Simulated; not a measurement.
# AlAs (P6_3mc), an elastic constant from a strain scan

Computed with an electronic-structure code, DFT PBEsol, scalar-relativistic, plane waves, PAW. Settings: plane waves to 420 eV, k-mesh 12×12×4 (Γ-centred), Gaussian smearing 0.05 eV. No spin polarisation. Energies are free energies at this smearing, counted from the undisturbed cell; pressure is positive in compression.

Zero of the scan (as given, not relaxed at this level; it stands at 0.1 GPa; this wurtzite form isn't the usual structure):

```yaml
crystal:
  lattice:
    - [4.00239, 0.00000, 0.00000]
    - [-2.00120, 3.46617, 0.00000]
    - [0.00000, 0.00000, 6.57780]
  atoms:
    - { symbol: Al, position: [0.33333, 0.66667, 0.00068] }
    - { symbol: Al, position: [0.66667, 0.33333, 0.50068] }
    - { symbol: As, position: [0.33333, 0.66667, 0.37532] }
    - { symbol: As, position: [0.66667, 0.33333, 0.87532] }
```

The cell is strained by ε times the Voigt pattern (0, 0, 0, 0, 1, 0) (xx, yy, zz, yz, xz, xy; engineering shear) with fractional coordinates fixed. The cell holds 4 atoms in V0 = 91.25 Å³. The stress column is τ = (1/V0) dE/dε, got from the stress tensor σ (compression positive) at each point as −det(1 + εP) σ : P(1 + εP)⁻¹, with P the pattern as a tensor.

| ε | ΔE (meV/atom) | τ (GPa) |
| --- | --- | --- |
| -0.0175 | 0.902 | -0.722 |
| -0.0150 | 0.663 | -0.619 |
| -0.0125 | 0.461 | -0.516 |
| -0.0100 | 0.295 | -0.413 |
| -0.0075 | 0.167 | -0.310 |
| -0.0050 | 0.074 | -0.206 |
| -0.0025 | 0.019 | -0.103 |
| 0.0000 | 0.000 | 0.000 |
| 0.0025 | 0.019 | 0.103 |
| 0.0050 | 0.074 | 0.206 |
| 0.0075 | 0.167 | 0.310 |
| 0.0100 | 0.295 | 0.413 |
| 0.0125 | 0.461 | 0.516 |
| 0.0150 | 0.663 | 0.619 |
| 0.0175 | 0.902 | 0.722 |
| 0.0200 | ? | ? |

Question: Which combination of elastic constants does this scan measure, and how large is it?

Answer: For small ε, τ = τ0 + Kε with K = pᵀCp, which for this pattern is C55 in the Cartesian frame shown. The parabola through τ at ε = -0.0025, 0 and 0.0025 has slope K = 41 GPa at zero. The energies per cell, E = NΔE, of the wider pair ε = ±0.0175 give K = 2[E(ε₊)/ε₊ − E(ε₋)/ε₋]/[(ε₊ − ε₋)V0] = 41 GPa, in agreement. These are clamped-ion values.

Question: Predict the withheld row at ε = 0.0200 from the harmonic law, and compare.

Answer: ΔE = V0(τ0 ε + Kε²/2)/N = 1.176 meV/atom and τ = 0.83 GPa. The calculation gives 1.177 meV/atom and 0.83 GPa, a miss of 0.01 meV/atom at most, so the harmonic law still holds here.

Forces appear on the atoms along this scan, and letting them relax would lower the energy and soften the response.

Cost: 9 runs of about 2.9 core-minutes in all, on Intel Xeon Platinum 8375C (Ice Lake) (shared hosts).